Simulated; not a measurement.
# GaSb: pressure against volume scale

Results calculated with an electronic-structure code, not measured. Free energy against uniform scaling of the volume at fixed shape and fractions; periodic cell, basis, potentials, k mesh and filling as listed.

The cell before it is scaled or strained (space group Immm, No. 71):
```
cell vectors (Å)
  -1.5559     2.6750     2.8933
   1.5559    -2.6750     2.8933
   1.5559     2.6750    -2.8933
atoms (fractions of the cell vectors)
Ga  0.00000  0.00000  0.00000
Sb  0.50000  0.50000  0.00000
```

Settings of every row: functional LDA; dispersion none; potentials PAW; wave cutoff 500 eV; density cutoff 2000 eV; k mesh 8x8x8; k shift 0x0x0; occupations fermi dirac; smearing width 0.1 eV; spin none; SCF threshold exponent -9.

Limits: coarse k mesh, up to 40 meV an atom off; stress loosely converged; the cell comes from a prototype or a list of computed structures and needn't be the stable phase.

| row | volume scale | V (Å³/atom) | pressure (GPa) | energy above lowest point (meV/atom) |
| --- | --- | --- | --- | --- |
| 1 | 0.9 | 21.676 | 1.49 | 2 |
| 2 | 0.925 | 22.278 | ? | ? |
| 3 | 0.95 | 22.88 | -1.96 | 4.4 |
| 4 | 0.975 | 23.482 | -3.32 | 14.4 |
| 5 | 1 | 24.084 | -4.48 | 29.1 |
| 6 | 1.025 | 24.686 | -5.48 | 47.9 |
| 7 | 1.05 | 25.288 | -6.32 | 70.1 |
| 8 | 1.075 | 25.89 | -7.04 | 95.2 |
| 9 | 1.1 | 26.492 | -7.64 | 122.8 |

Question: what pressure should row 2 give?

Worked fit of pressure. Take u = (V_r/V)^(2/3) − 1 with V_r = 24.385 Å³ an atom, which is twice the finite (Eulerian) strain; such expansions in the strain, on which the Birch-Murnaghan equation of state is built, carry the rest volume and the bulk modulus. The shown rows have u = 0.08167, 0.04338, 0.02548, 0.00831, -0.00815, -0.02395, -0.03914, -0.05375. Least squares give pressure = −5 + 60.27 × u + 218.2 × u² + 205 × u³ GPa; a parabola predicts inner rows, each left out in turn, worse (root mean square 0.016 against 0.0038 GPa). All shown rows lie on it to the printed digit. The pressure vanishes at u = 0.0661, or V = 22.15 Å³ an atom, and there the bulk modulus at fixed shape and fractions is B = −V dP/dV = (2/3)(1 + u) dP/du = 65.3 GPa. Letting shape and atoms relax would as a rule lower it, by much in layered, chain or molecular crystals. The withheld row has u = 0.0621, so the fit gives −5 + 60.27 × (0.0621) + 218.2 × (0.0621)² + 205 × (0.0621)³ = -0.37 GPa.

The calculation gave -0.36 GPa. The fit lies 0.01 GPa (2.8 % of the value, 0.11 % of the column's range) below it, one unit of the last digit.

The other values of row 2: energy above lowest point 0 meV/atom.

Cost: 9 timed runs behind this (inputs of 2 atoms) needed 3.7 to 5.3 s of wall time each (median 4.6 s), on one thread of Intel Xeon at 2.3 GHz. The hosts were shared, so the times are rough. The program was a development build.
